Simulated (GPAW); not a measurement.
The system is CrSBr.

```xyz
6
Lattice="3.5405 0.0000 0.0000 0.0000 4.7555 0.0000 0.0000 0.0000 8.3940" Properties=species:S:1:pos:R:3 pbc="T T T"
Br    1.7702    2.3777    2.8040
Br    0.0000    0.0000    5.5901
Cr    0.0000    2.3777    1.0178
Cr    1.7702    0.0000    7.3762
S     0.0000    0.0000    0.5918
S     1.7702    2.3777    7.8023
```

The cell is a database's computed one.

Base run:

* Program: GPAW 26.7.0
* Functional: PBE
* Potentials or basis: GPAW PAW data sets (gpaw-data 1.2.1)
* Cutoff: 600 eV
* Basis: pw
* k mesh: 6 × 5 × 3
* Occupations: fermi-dirac, width 0.05 eV
* Spin: collinear spin, ferromagnetic start
* Starting moments: [0.0, 0.0, 3.0, 3.0, 0.0, 0.0] μB

Its results: band gap on the k mesh 0.38 eV, direct; pressure 0.4 GPa; net moment 6.00 μB per cell; site moments Br +0.00; Cr +2.79; S -0.10 μB; largest force 0.104 eV/Å.

Task: The run is repeated on the same cell with these changes: hubbard terms from none to Cr d U = 4 eV. What comes out?

Result: Band gap on the k mesh 0.98 eV, indirect (least direct gap 1.06 eV); pressure 4.3 GPa; net moment 6.00 μB per cell; site moments Br -0.06; Cr +3.08; S -0.17 μB; largest force 0.481 eV/Å.

The U term pushes filled and empty states of the shell apart.

Caveats: an odd mesh through Γ misses points on the zone boundary, where band edges often lie; only a ferromagnetic start was run, and an antiferromagnetic order may lie lower in energy.

Wall time of the runs with 6 atoms in the input: PBE single point, 3.6 min; PBE+U single point, 4.1 min. They ran on one thread of Arm Neoverse V1. The times give a sense of scale, and aren't a controlled comparison. The hosts were shared with other jobs.
